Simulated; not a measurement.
# YbH2: a ladder of calculations

Cell of run 1: an entry of the Crystallography Open Database (COD), taken as it stands.

```cif
data_YbH2
_symmetry_space_group_name_H-M 'Pnma'
_symmetry_Int_Tables_number 62
_cell_length_a 5.8710
_cell_length_b 3.5610
_cell_length_c 6.7630
_cell_angle_alpha 90.000
_cell_angle_beta 90.000
_cell_angle_gamma 90.000
loop_
_atom_site_label
_atom_site_type_symbol
_atom_site_symmetry_multiplicity
_atom_site_Wyckoff_symbol
_atom_site_fract_x
_atom_site_fract_y
_atom_site_fract_z
Yb Yb 4 c 0.7600 0.7500 0.0100
H5 H 4 c 0.7600 0.7500 0.4300
H9 H 4 c 0.9960 0.7500 0.7420
```

One atom of each set is listed.

Relaxed positions (PBE, cell held):

Yb (0.7417, 0.7500, 0.1110)
H5 (0.8578, 0.7500, 0.4287)
H9 (0.9714, 0.7500, 0.8223)

All runs are DFT with the program (plane waves and PAW, scalar-relativistic unless spin–orbit coupling is named, Γ-centred meshes, Fermi–Dirac smearing where given) in this cell.

Run 1: PBE, atoms as given; 420 eV, 6×9×5 k-points, smearing 0.05 eV.
Run 2: PBE, atoms relaxed; 420 eV, 6×9×5 k-points, smearing 0.05 eV.
Run 3: r2SCAN, at the relaxed atoms; 500 eV, 6×9×5 k-points, smearing 0.05 eV.
Run 4: PBE with spin–orbit coupling, at the relaxed atoms; 420 eV, 6×9×5 k-points, smearing 0.05 eV.
Run 5: PBE, gradients read without the response of the cores, at the relaxed atoms; 420 eV, 6×9×5 k-points, smearing 0.05 eV.

| run | Yb V_zz (η) | H5 V_zz (η) | H9 V_zz (η) |
| --- | --- | --- | --- |
| 1 | -39.1 (0.47) | 1.32 (0.16) | 0.40 (0.19) |
| 2 | ? | ? | ? |
| 3 | -6.11 (0.79) | 0.10 (0.86) | -0.044 (0.55) |
| 4 | -5.65 (0.60) | 0.11 (0.90) | -0.045 (0.91) |
| 5 | -5.65 (0.67) | 0.10 (0.83) | -0.044 (0.61) |

V_zz in 10²¹ V/m².

Q: Estimate the row of run 2.

A: Yb: -5.92 (0.72); H5: 0.10 (0.83); H9: -0.044 (0.61). It lies nearest to run 5, from whose tensors on these sites it differs by 0.38 at most (largest principal value of the difference, on Yb). Taken one at a time, the positions of the atoms (as given or relaxed) move the tensors on these sites by up to 39.89 (largest principal value of the change, on Yb), spin–orbit coupling by 0.59 (Yb), the functional (r2SCAN with its higher cutoff) by 0.40 (Yb), the response of the cores by 0.38 (Yb). On some sites the largest principal value moves to another axis from run to run, and the sign of V_zz can flip with it.

Semilocal functionals can leave a metal where correlation in the d or f shell opens a gap in the real compound, and that would change the values at and beside Yb. In runs 2, 3, 4, 5 the gap is small for the k-mesh or the smearing, and small gradients can still move by 0.1 × 10²¹ V/m² or more. In run 1 there is no gap above 0.1 eV, so the gradients can move by 10 % or more with the k-mesh. In run 1 the atoms aren't at the calculated equilibrium (largest force 2.1 eV/Å). The cell isn't the equilibrium one in run 1 (calculated pressure 6 GPa, with larger principal stresses), and the entry's cell may itself be off.

Time and hardware: 5 timed runs behind this (inputs of 12 atoms) took 23 s to 3.4 min of wall time each (median 64 s), on one thread of Intel Xeon Platinum 8488C (Sapphire Rapids). Launch command: `dft run input.yaml --threads 1 --pin off --max-ram 3072MiB --backend cpu --events-out ev --progress --plain --runs-dir out`. The hosts were shared with other jobs. The program was a development build.
